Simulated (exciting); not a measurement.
A run of exciting sodium:

Contents of input.xml:

```xml
<input>
  <title>SiTe2</title>
  <structure speciespath="./" tshift="false">
    <crystal scale="1">
      <basevect>7.181848148402 0.000000000000 0.000000000000</basevect>
      <basevect>-3.590924074106 6.219662942559 0.000000000000</basevect>
      <basevect>0.000000000000 0.000000000000 13.377534508563</basevect>
    </crystal>
    <species speciesfile="Te.xml" rmt="2.3">
      <atom coord="0.666666666700 0.333333333300 0.226591600000"/>
      <atom coord="0.333333333300 0.666666666700 0.773408400000"/>
    </species>
    <species speciesfile="Si.xml" rmt="2">
      <atom coord="0.000000000000 0.000000000000 0.000000000000"/>
    </species>
  </structure>
  <groundstate do="fromscratch" ngridk="8 8 4" rgkmax="7.8" gmaxvr="14" lmaxapw="10" lmaxmat="10" lmaxvr="8" xctype="GGA_PBE_SOL" stype="Fermi Dirac" swidth="0.00183747" nempty="12" ValenceRelativity="iora*" epsengy="1e-05" epspot="1e-05" maxscl="60" tforce="true" outputlevel="normal"/>
</input>
```

Potentials or basis: all-electron LAPW+lo, shipped species files, valence relativity iora*.

Launch:

```console
$ OMP_NUM_THREADS=1 exciting_smp
```

Hardware: 1 thread of AMD EPYC 7R43 64-Core Processor (Zen 3), on a shared host.

Question: Estimate the wall time of this run.

Answer: It took 4.3 min on 1 thread of AMD EPYC 7R43 64-Core Processor (Zen 3), with other jobs on the host, peak memory 0.2 GiB. Counts: scf iterations 13, plane waves 623.
